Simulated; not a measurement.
# YbSb2 (Cmcm): which magnetic order lies lowest

Which of a few magnetic orders of YbSb2 (Cmcm) is lowest at one geometry?

Program: an electronic-structure code. Level of theory: DFT PBE, scalar-relativistic, plane waves, PAW. These are calculated values, not measurements.

## 1. Starting point

It takes space group Cmcm (No. 63, orthorhombic). The conventional cell has a = 4.514 Å, b = 16.562 Å, c = 4.363 Å, α = 90.00°, β = 90.00°, γ = 90.00°. Yb (site symmetry m2m) is surrounded by 10 Sb at 3.20 to 3.57 Å. Around Sb (site symmetry m2m) lie 2 Sb at 3.05 Å and 4 Yb at 3.20 Å. Around Sb (site symmetry m2m) lie 4 Sb at 3.14 Å and 4 Yb at 3.28 to 3.31 Å.

As a file:

```
CELL_PARAMETERS angstrom
2.25695 -8.28104 0.00000
2.25695 8.28104 0.00000
0.00000 0.00000 4.36265
ATOMIC_POSITIONS crystal
Yb 0.89710 0.10290 0.75000
Yb 0.10290 0.89710 0.25000
Sb 0.56447 0.43553 0.75000
Sb 0.43553 0.56447 0.25000
Sb 0.25317 0.74683 0.75000
Sb 0.74683 0.25317 0.25000
```

An earlier run at PBE left this cell at 27.179 Å³/atom and 0.01 GPa (10×10×10 mesh).

## 2. Antiferromagnetic, in the cell as typed

The input, input.yaml:

```yaml
crystal:
  lattice:
    - [2.2569490842, -8.2810437455, 0.0]
    - [2.2569490842, 8.2810437455, 0.0]
    - [0.0, 0.0, 4.36265121]
  atoms:
    - { symbol: Yb, position: [0.8970996784, 0.1029003216, 0.75], spin: 1.0 }
    - { symbol: Yb, position: [0.1029003216, 0.8970996784, 0.25], spin: -1.0 }
    - { symbol: Sb, position: [0.5644716858, 0.4355283142, 0.75] }
    - { symbol: Sb, position: [0.4355283142, 0.5644716858, 0.25] }
    - { symbol: Sb, position: [0.2531701568, 0.7468298432, 0.75] }
    - { symbol: Sb, position: [0.7468298432, 0.2531701568, 0.25] }
basis:
  ecutwfc: 420
  ecutrho_ratio: 4
kpoints:
  mp_grid: { grid: [10, 10, 10] }
hamiltonian:
  xc: pbe
scf:
  occupations: { method: gaussian, width: 0.05 }
  lower_state_search: "off"
output:
  forces: true
  stress: true
  eigenvalues: true
  populations: true
magnetization:
  spin_polarized: true
```

The run is started by

```bash
> dft run input.yaml --threads 8 --pin off --max-ram 22528MiB --backend cpu --events-out ev --progress --plain --runs-dir out
```

The program printed (excerpt; [...] marks lines left out):

```text
Warning: RAYON_NUM_THREADS=8 ignored (pool sized by the plan → 8); use --threads N
Yb: projections on atomic orbitals take those of the free atom [Kr 4d10] 4f14 5s2 5p6 5d0 6s2, of charge +0.00 (hamiltonian.pseudopotentials.projection_atoms); the dataset's partial waves leave at most 1.5e-4 of an orbital's norm unspanned inside its sphere
[...]
Pseudopotentials: kind: paw
Pseudopotential: Yb, paw, valence charge 24, recommended cutoff 420 eV (normal), Yb.paw
Pseudopotential: Sb, paw, valence charge 15, recommended cutoff 420 eV (normal), Sb.paw
Functional definition: PBE
[...]
Crystal: 6 atoms, lattice volume = 163.075 Å³
Basis set: ecut = 420 eV, 3199 PW (Γ), exchange–correlation on 120×120×60 points (8 copies of the dense FFT grid, shifted against one another)
Bands: 66, of which v1, the nominal top of the filled ones, is band 54 counted from 1 (53 counted from 0)
Symmetry: 4 space group operations
Space group: Amm2 (ITA 38), of the structure as read, at distance tolerance 5.5e-5 Å
Magnetic group: BNS 63.460 (UNI 558), of the structure as read, at distance tolerance 5.5e-5 Å
k-points: 186 of 1000 (time reversal used)
[...]
Starting moments: Σ|m| = 2 μB on 2 of 6 sites
Starting magnetic order: antiferromagnet; an inversion exchanges its spin sublattices: spin-degenerate at every k-point
[...]
SCF iter   1: F=—  HF=-53531.703234 eV  |F-HF|=—  |Δ(HF+E_count)|=         —  Δρ=3.14e-2 (↑3.14e-2 ↓3.14e-2)  dr2=4.46e-1  dr2_m=1.37e0  M=0.000 μB ∫|m|=0.356 μB  β_m=0.30  ethr=4.18e-4  ⟨swp⟩=2.5  Hψ=141333  notcnv=0
[...]
WARN: the starting moments were not kept: the SCF closed with an absolute magnetisation of 7.8e-6 μB, where they sum to 2 μB in size (2 sites). That is at most 0.1 of that sum. Measured as dr2_m measures the in/out step, that magnetisation stands 3.2e-11 eV from none, at or under the [...]
SCF converged after 22 iterations
Magnetization: -0.0000 μB (54.0000 up, 54.0000 down)
Absolute magnetization: 0.0000 μB (∫|ρ↑−ρ↓|, with the PAW one-centre terms)
Spin contamination: 0.0000 ħ² per cell (⟨S²⟩ above its minimum at these occupations)
Per-site moments (μB) at R_I (Å): [(-2.833877041307136e-6, 1.3211003939217647), (-1.7279230167702696e-6, 1.3211003939217647), (-6.428059839747526e-8, 1.2592299206364603), (4.39798026603506e-7, 1.2592299206364603), (1.2627592762858192e-7, 1.2954751093926773), (-2.4103105725724973e-7, [...]
Free energy (F): -53531.852326 eV
[...]
E sigma→0 (E₀):  -53531.850714 eV
Entropy (-TS):   -0.003223 eV (-0.537 meV/atom)
Fermi energy:    12.413333 eV
[...]
--- Forces (eV/Å), atoms counted from 1 ---
  atom   1  Yb     0.00000000     0.00035365     0.00000000
  atom   2  Yb     0.00000000    -0.00035132     0.00000000
  atom   3  Sb     0.00000000     0.00018203     0.00000000
  atom   4  Sb     0.00000000    -0.00018489     0.00000000
  atom   5  Sb     0.00000000     0.00254937     0.00000000
  atom   6  Sb     0.00000000    -0.00254801     0.00000000
[...]
--- Stress (GPa, compression-positive) ---
       -0.003125       0.000000       0.000000
        0.000000       0.021065       0.000000
        0.000000       0.000000       0.019918
  P = ⅓ Tr σ = 0.0126 GPa (0.126 kbar)
--- Band table (eV; the first three rows and the last of 372) ---
[...]
--- Löwdin populations: 6 sites ---
  site symbol       q [e]    m [muB]
     0     Yb     24.3486    -0.0000
     1     Yb     24.3486    -0.0000
     2     Sb     14.7387    -0.0000
     3     Sb     14.7387     0.0000
     4     Sb     14.8212     0.0000
     5     Sb     14.8211    -0.0000
  spilling = 0.001696 (of n_electrons = 108.000000)
```

Wall time 3.8 min (8 threads of Intel Xeon at 2.50GHz (Skylake/Cascade Lake), shared host); peak memory 2.8 GiB.

In short: volume 27.179 Å³/atom, pressure 0.01 GPa, no gap, no moment left.

In this order, neighbours among magnetic atoms: 2 of 4 parallel, 2 of 2 parallel (shell by shell, nearest first).

## 3. Ferromagnetic, larger cell

The input, input.yaml:

```yaml
crystal:
  lattice:
    - [0.0, 0.0, 4.36265121]
    - [4.5138981683, 0.0, 0.0]
    - [0.0, 16.562087491, 0.0]
  atoms:
    - { symbol: Yb, position: [0.75, 0.5, -0.3970996784], spin: 1.0 }
    - { symbol: Yb, position: [0.25, 0.5, 0.3970996784], spin: 1.0 }
    - { symbol: Sb, position: [0.75, 0.5, -0.0644716858] }
    - { symbol: Sb, position: [0.25, 0.5, 0.0644716858] }
    - { symbol: Sb, position: [0.75, 0.5, 0.2468298432] }
    - { symbol: Sb, position: [0.25, 0.5, -0.2468298432] }
    - { symbol: Yb, position: [0.75, 1.0, 0.1029003216], spin: 1.0 }
    - { symbol: Yb, position: [0.25, 1.0, 0.8970996784], spin: 1.0 }
    - { symbol: Sb, position: [0.75, 1.0, 0.4355283142] }
    - { symbol: Sb, position: [0.25, 1.0, 0.5644716858] }
    - { symbol: Sb, position: [0.75, 1.0, 0.7468298432] }
    - { symbol: Sb, position: [0.25, 1.0, 0.2531701568] }
basis:
  ecutwfc: 420
  ecutrho_ratio: 4
kpoints:
  mp_grid: { grid: [8, 8, 2] }
hamiltonian:
  xc: pbe
scf:
  occupations: { method: gaussian, width: 0.05 }
  lower_state_search: "off"
output:
  forces: true
  stress: true
  eigenvalues: true
  populations: true
magnetization:
  spin_polarized: true
```

The run is started by

```bash
> dft run input.yaml --threads 8 --pin off --max-ram 22528MiB --backend cpu --events-out ev --progress --plain --runs-dir out
```

The program printed (excerpt; [...] marks lines left out):

```text
Warning: RAYON_NUM_THREADS=8 ignored (pool sized by the plan → 8); use --threads N
Yb: projections on atomic orbitals take those of the free atom [Kr 4d10] 4f14 5s2 5p6 5d0 6s2, of charge +0.00 (hamiltonian.pseudopotentials.projection_atoms); the dataset's partial waves leave at most 1.5e-4 of an orbital's norm unspanned inside its sphere
[...]
[... 4 set-up lines as earlier in the session ...]
[...]
Crystal: 12 atoms, lattice volume = 326.150 Å³
Basis set: ecut = 420 eV, 6415 PW (Γ), exchange–correlation on 60×64×240 points (8 copies of the dense FFT grid, shifted against one another)
Bands: 132, of which v1, the nominal top of the filled ones, is band 108 counted from 1 (107 counted from 0)
Symmetry: 16 space group operations
Space group: Cmcm (ITA 63), of the structure as read, at distance tolerance 6.9e-5 Å
[...]
WARN: the starting moments were not kept: the SCF closed with an absolute magnetisation of 2.3e-5 μB, where they sum to 4 μB in size (4 sites). That is at most 0.1 of that sum. Measured as dr2_m measures the in/out step, that magnetisation stands 6.6e-12 eV from none, at or under the [...]
  atom   2  Yb     0.00000000     0.00230760     0.00000000
  atom   3  Sb    -0.00000000     0.01655511     0.00000000
  atom   4  Sb     0.00000000    -0.01655511     0.00000000
  atom   5  Sb    -0.00000000     0.00002766    -0.00000000
  atom   6  Sb    -0.00000000    -0.00002766    -0.00000000
  atom   7  Yb    -0.00000000    -0.00230760     0.00000000
  atom   8  Yb     0.00000000     0.00230760    -0.00000000
[...]
--- Stress (GPa, compression-positive) ---
        0.088181       0.000000      -0.000000
        0.000000       0.105127       0.000000
       -0.000000       0.000000      -0.150138
  P = ⅓ Tr σ = 0.0144 GPa (0.144 kbar)
--- Band table (eV; the first three rows and the last of 100) ---
[...]
--- Löwdin populations: 12 sites ---
  site symbol       q [e]    m [muB]
     0     Yb     24.3498    -0.0000
     1     Yb     24.3498    -0.0000
     2     Sb     14.7393     0.0000
     3     Sb     14.7393     0.0000
     4     Sb     14.8192     0.0000
     5     Sb     14.8192     0.0000
     6     Yb     24.3498    -0.0000
     7     Yb     24.3498    -0.0000
     8     Sb     14.7393     0.0000
     9     Sb     14.7393     0.0000
    10     Sb     14.8192     0.0000
    11     Sb     14.8192     0.0000
  spilling = 0.001699 (of n_electrons = 216.000000)
```

It took 2 min on 8 threads of Intel Xeon at 2.50GHz (Skylake/Cascade Lake), shared host; peak memory 3.8 GiB.

This gives: volume 27.179 Å³/atom, pressure 0.01 GPa, a metal on this mesh, no moment left.

## 4. Antiferromagnetic, propagation vector (1, 0, 0)

input.yaml, as its differences from that of step 3:

```diff
@@ -7,3 +7,3 @@
     - { symbol: Yb, position: [0.75, 0.5, -0.3970996784], spin: 1.0 }
-    - { symbol: Yb, position: [0.25, 0.5, 0.3970996784], spin: 1.0 }
+    - { symbol: Yb, position: [0.25, 0.5, 0.3970996784], spin: -1.0 }
     - { symbol: Sb, position: [0.75, 0.5, -0.0644716858] }
@@ -12,3 +12,3 @@
     - { symbol: Sb, position: [0.25, 0.5, -0.2468298432] }
-    - { symbol: Yb, position: [0.75, 1.0, 0.1029003216], spin: 1.0 }
+    - { symbol: Yb, position: [0.75, 1.0, 0.1029003216], spin: -1.0 }
     - { symbol: Yb, position: [0.25, 1.0, 0.8970996784], spin: 1.0 }
```

The run is started by

```bash
> dft run input.yaml --threads 8 --pin off --max-ram 22528MiB --backend cpu --events-out ev --progress --plain --runs-dir out
```

The program printed (excerpt; [...] marks lines left out):

```text
Warning: RAYON_NUM_THREADS=8 ignored (pool sized by the plan → 8); use --threads N
Yb: projections on atomic orbitals take those of the free atom [Kr 4d10] 4f14 5s2 5p6 5d0 6s2, of charge +0.00 (hamiltonian.pseudopotentials.projection_atoms); the dataset's partial waves leave at most 1.5e-4 of an orbital's norm unspanned inside its sphere
[...]
[... 4 set-up lines as earlier in the session ...]
[...]
Crystal: 12 atoms, lattice volume = 326.150 Å³
Basis set: ecut = 420 eV, 6415 PW (Γ), exchange–correlation on 60×64×240 points (8 copies of the dense FFT grid, shifted against one another)
Bands: 132, of which v1, the nominal top of the filled ones, is band 108 counted from 1 (107 counted from 0)
Symmetry: 8 space group operations
Space group: Pmmn (ITA 59), of the structure as read, at distance tolerance 6.9e-5 Å
[...]
WARN: the starting moments were not kept: the SCF closed with an absolute magnetisation of 1.2e-5 μB, where they sum to 4 μB in size (4 sites). That is at most 0.1 of that sum. Measured as dr2_m measures the in/out step, that magnetisation stands 2.1e-12 eV from none, at or under the [...]
  atom   2  Yb     0.00000000     0.00229470     0.00000000
  atom   3  Sb     0.00000000     0.01655479     0.00000000
  atom   4  Sb     0.00000000    -0.01655479     0.00000000
  atom   5  Sb     0.00000000     0.00003000     0.00000000
  atom   6  Sb     0.00000000    -0.00003000     0.00000000
  atom   7  Yb     0.00000000    -0.00229470     0.00000000
  atom   8  Yb     0.00000000     0.00229470     0.00000000
[...]
--- Stress (GPa, compression-positive) ---
        0.088146       0.000000       0.000000
        0.000000       0.105087       0.000000
        0.000000       0.000000      -0.150132
  P = ⅓ Tr σ = 0.0144 GPa (0.144 kbar)
--- Band table (eV; the first three rows and the last of 100) ---
[...]
--- Löwdin populations: 12 sites ---
  site symbol       q [e]    m [muB]
     0     Yb     24.3498     0.0000
     1     Yb     24.3498    -0.0000
     2     Sb     14.7393    -0.0000
     3     Sb     14.7393     0.0000
     4     Sb     14.8192     0.0000
     5     Sb     14.8192    -0.0000
     6     Yb     24.3498    -0.0000
     7     Yb     24.3498     0.0000
     8     Sb     14.7393     0.0000
     9     Sb     14.7393    -0.0000
    10     Sb     14.8192    -0.0000
    11     Sb     14.8192     0.0000
  spilling = 0.001699 (of n_electrons = 216.000000)
```

Wall time 74 s (8 threads of Intel Xeon at 2.50GHz (Skylake/Cascade Lake), shared host); peak memory 3.6 GiB.

In short: volume 27.179 Å³/atom, pressure 0.01 GPa, a metal on this mesh, no moment left.

In this order, neighbours among magnetic atoms: 2 of 4 parallel, 2 of 2 parallel (shell by shell, nearest first).

## 5. No spin polarisation

The input, input.yaml:

```yaml
crystal:
  lattice:
    - [2.2569490842, -8.2810437455, 0.0]
    - [2.2569490842, 8.2810437455, 0.0]
    - [0.0, 0.0, 4.36265121]
  atoms:
    - { symbol: Yb, position: [0.8970996784, 0.1029003216, 0.75] }
    - { symbol: Yb, position: [0.1029003216, 0.8970996784, 0.25] }
    - { symbol: Sb, position: [0.5644716858, 0.4355283142, 0.75] }
    - { symbol: Sb, position: [0.4355283142, 0.5644716858, 0.25] }
    - { symbol: Sb, position: [0.2531701568, 0.7468298432, 0.75] }
    - { symbol: Sb, position: [0.7468298432, 0.2531701568, 0.25] }
basis:
  ecutwfc: 420
  ecutrho_ratio: 4
kpoints:
  mp_grid: { grid: [10, 10, 10] }
hamiltonian:
  xc: pbe
scf:
  occupations: { method: gaussian, width: 0.05 }
output:
  forces: true
  stress: true
  eigenvalues: true
```

The run is started by

```bash
> dft run input.yaml --threads 8 --pin off --max-ram 22528MiB --backend cpu --events-out ev --progress --plain --runs-dir out
```

The program printed (excerpt; [...] marks lines left out):

```text
Warning: RAYON_NUM_THREADS=8 ignored (pool sized by the plan → 8); use --threads N
[...]
[... 4 set-up lines as earlier in the session ...]
[...]
Crystal: 6 atoms, lattice volume = 163.075 Å³
Basis set: ecut = 420 eV, 3199 PW (Γ), exchange–correlation on 120×120×60 points (8 copies of the dense FFT grid, shifted against one another)
Bands: 65, of which v1, the nominal top of the filled ones, is band 54 counted from 1 (53 counted from 0)
[... 1 set-up line as earlier in the session ...]
Space group: Cmcm (ITA 63), of the structure as read, at distance tolerance 5.5e-5 Å
k-points: 186 of 1000
[...]
SCF iter   1: F=—  HF=-53531.872188 eV  |F-HF|=—  |Δ(HF+E_count)|=         —  Δρ=8.83e-3  dr2=1.40e-1  ethr=1.77e-3  ⟨swp⟩=7.0  Hψ=48570  notcnv=0  defer=118
[...]
SCF iter   9: F=-53531.852326 eV  HF=-53531.852326 eV  |F-HF|=3.73e-8  |Δ(HF+E_count)|=   7.45e-8  Δρ=5.63e-6  dr2=6.91e-8  ethr=9.26e-11  ⟨swp⟩=11.3  Hψ=75352  notcnv=0
[...]
SCF converged after 9 iterations
Free energy (F): -53531.852326 eV
[...]
E sigma→0 (E₀):  -53531.850714 eV
Entropy (-TS):   -0.003223 eV (-0.537 meV/atom)
Fermi energy:    12.413322 eV
[...]
--- Forces (eV/Å), atoms counted from 1 ---
  atom   1  Yb     0.00000000     0.00039718     0.00000000
  atom   2  Yb     0.00000000    -0.00039718     0.00000000
  atom   3  Sb     0.00000000     0.00018300     0.00000000
  atom   4  Sb     0.00000000    -0.00018300     0.00000000
  atom   5  Sb     0.00000000     0.00253018     0.00000000
  atom   6  Sb     0.00000000    -0.00253018     0.00000000
[...]
--- Stress (GPa, compression-positive) ---
       -0.002911       0.000000       0.000000
        0.000000       0.021220       0.000000
        0.000000       0.000000       0.020080
  P = ⅓ Tr σ = 0.0128 GPa (0.128 kbar)
--- Band table (eV; the first three rows and the last of 186) ---
[...]
```

Run time: 35 s. Hardware: 8 threads of Intel Xeon at 2.50GHz (Skylake/Cascade Lake), shared host; peak memory 1.8 GiB.

In short: volume 27.179 Å³/atom, pressure 0.01 GPa, no gap.

## 6. Comparison

Orders of one name are numbered as they were run above.

| order | above the lowest (meV/atom) | largest moment (μB) | pressure (GPa) | gap on the mesh (eV) | order kept |
| --- | --- | --- | --- | --- | --- |
| ferromagnetic | 0.0 | 0.00 | 0.0 | 0.00 | no |
| antiferromagnetic, in the cell as typed | 0.0 | 0.00 | 0.0 | 0.00 | no |
| antiferromagnetic, propagation vector (1, 0, 0) | 0.0 | 0.00 | 0.0 | 0.00 | no |
| no spin polarisation | 0.0 | 0.00 | 0.0 | 0.00 | yes |

The first row is the run of the earlier session that started with parallel moments (-8921.9751 eV/atom). A larger cell is measured against the parallel state in that same cell where that was run, so that mesh errors cancel.

The work goes on in this order: no spin polarisation, the lowest.

## 7. Seeking zero pressure in the chosen order

input.yaml, as its differences from that of step 5:

```diff
@@ -25 +25,5 @@
   eigenvalues: true
+relax:
+  f_tol: 0.01
+  max_steps: 30
+  cell: { stress_tol: 0.05 }
```

The run is started by

```bash
> dft run input.yaml --threads 8 --pin off --max-ram 22528MiB --backend cpu --events-out ev --progress --plain --runs-dir out
```

The program printed (excerpt; [...] marks lines left out):

```text
Warning: RAYON_NUM_THREADS=8 ignored (pool sized by the plan → 8); use --threads N
[...]
[... 4 set-up lines as earlier in the session ...]
[...]
Crystal: 6 atoms, lattice volume = 163.075 Å³
Basis set: ecut = 420 eV, 3199 PW (Γ), exchange–correlation on 120×120×60 points (8 copies of the dense FFT grid, shifted against one another)
Bands: 65, of which v1, the nominal top of the filled ones, is band 54 counted from 1 (53 counted from 0)
[... 2 set-up lines as earlier in the session ...]
k-points: 186 of 1000
[...]
       -0.003150       0.000000       0.000000
        0.000000       0.021037       0.000000
        0.000000       0.000000       0.019904
  P = ⅓ Tr σ = 0.0126 GPa (0.126 kbar)
--- Band table (eV; the first three rows and the last of 186) ---
[...]
--- Relaxed structure (1 steps of the walk, 1 accepted, 1 SCFs on fresh bases) ---
  F+E_penalty+E_count = -53531.85232570 eV   max|allowed force component| = 2.549e-3 eV/Å   (the final SCF, on the basis selected at the relaxed cell)
  cell:  # Å, volume = 163.0750 Å³
    - [2.2569490842, -8.2810437455, 0.0]
    - [2.2569490842, 8.2810437455, 0.0]
    - [0.0, 0.0, 4.36265121]
  atoms:
    - { symbol: Yb, position: [0.8970996784, 0.10290032159999996, 0.75] }
    - { symbol: Yb, position: [0.10290032159999996, 0.8970996784, 0.24999999999999997] }
    - { symbol: Sb, position: [0.5644716858, 0.43552831420000004, 0.75] }
    - { symbol: Sb, position: [0.43552831420000004, 0.5644716858, 0.24999999999999997] }
    - { symbol: Sb, position: [0.2531701568, 0.7468298432, 0.75] }
    - { symbol: Sb, position: [0.7468298432, 0.2531701568, 0.24999999999999997] }
```

Run time: 75 s. Hardware: 8 threads of Intel Xeon at 2.50GHz (Skylake/Cascade Lake), shared host; peak memory 1.8 GiB.

The steps of the relaxation:

| step | energy from step 1 (meV/atom) | largest force component (eV/Å) | pressure (GPa) | volume (Å³/atom) |
| --- | --- | --- | --- | --- |
| 1 | 0.0 | 0.003 | 0.01 | 27.179 |
| 2 | 0.0 | 0.003 | 0.01 | 27.179 |

Step 1 is the start. Step 2 repeats the geometry before it on a plane-wave basis chosen anew for the final cell, which leaves the energy as it was.

Result: volume 27.179 Å³/atom, pressure 0.01 GPa, metallic.

## 8. Summary of results

```
                  quantity                      value
              orders tried                          4
                    lowest       no spin polarisation
      largest moment there                    0.00 μB
volume in the chosen order  27.18 Å³/atom at 0.01 GPa
```

**Reading.** Of the orders that kept their pattern, the lowest is: no spin polarisation. Where the order wasn't kept, moments died or turned during the run, so that row belongs to another state than the one started. Only these orders were tried, at zero temperature; the one found in experiment may not be among them. A run loses the moments it was seeded with; other starts can end magnetic. Spin–orbit coupling is left out, though the cell holds Yb; it can open a gap where p bands cross. No U acts on the 4f shell, so its levels can lie too near the Fermi level. Spin–orbit coupling is left out, though the cell holds Yb; it splits the 4f levels.
